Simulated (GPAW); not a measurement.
Crystal: Ge.

```
CELL_PARAMETERS angstrom
3.99759 0.00000 0.00000
-1.99879 3.46201 0.00000
0.00000 0.00000 6.59938
ATOMIC_POSITIONS crystal
Ge 0.33333 0.66667 0.93710
Ge 0.66667 0.33333 0.43710
Ge 0.33333 0.66667 0.56290
Ge 0.66667 0.33333 0.06290
```

This isn't the form of Ge at room conditions, which is diamond.

```yaml
Program: GPAW 26.7.0
Task: relaxation of cell and atoms
Functional: BLYP
Potentials_or_basis: PAW data sets generated in the run's folder for this functional
Cutoff: 600 eV
Basis: pw
k_mesh: 6 × 6 × 3
Occupations: fermi-dirac, width 0.05 eV
Spin: no spin polarisation
```

At the start: pressure 7.0 GPa; volume 22.83 Å³/atom.

Problem. How do energy, volume and symmetry change on relaxing?

Solution. Over 10 steps the energy falls by 53.3 meV/atom and the volume is 25.50 Å³/atom (+11.7 %); space group P6_3/mmc (No. 194, to 0.05 Å).

The path:
| step | energy change (eV) | largest force (eV/Å) | pressure (GPa) | volume (Å³) |
| --- | --- | --- | --- | --- |
| 1 | 0.0000 | 0.0440 | 7.04 | 91.33 |
| 2 | -0.0411 | 0.0228 | 6.19 | 92.32 |
| 3 | -0.2091 | 0.0843 | 0.70 | 100.61 |
| 4 | -0.2125 | 0.0713 | 0.11 | 101.81 |
| 5 | -0.2129 | 0.0499 | -0.02 | 102.10 |
| 6 | -0.2130 | 0.0213 | -0.06 | 102.20 |
| 7 | -0.2131 | 0.0011 | -0.03 | 102.15 |
| 8 | -0.2131 | 0.0062 | 0.00 | 102.09 |
| 9 | -0.2132 | 0.0106 | 0.03 | 102.03 |
| 10 | -0.2132 | 0.0108 | 0.05 | 101.99 |

Final structure:
```yaml
crystal:
  lattice:
    - [4.15272, 0.00000, 0.00000]
    - [-2.07636, 3.59636, 0.00000]
    - [0.00000, 0.00000, 6.82931]
  atoms:
    - { symbol: Ge, position: [0.33333, 0.66667, 0.93764] }
    - { symbol: Ge, position: [0.66667, 0.33333, 0.43764] }
    - { symbol: Ge, position: [0.33333, 0.66667, 0.56236] }
    - { symbol: Ge, position: [0.66667, 0.33333, 0.06236] }
```

Caveat: the real-space grid changes only in steps as the cell moves.

Run time: the BLYP cell relaxation behind this (4 atoms in its input) needed 2.2 min on one thread of Arm Neoverse V1. The host was shared with other jobs.
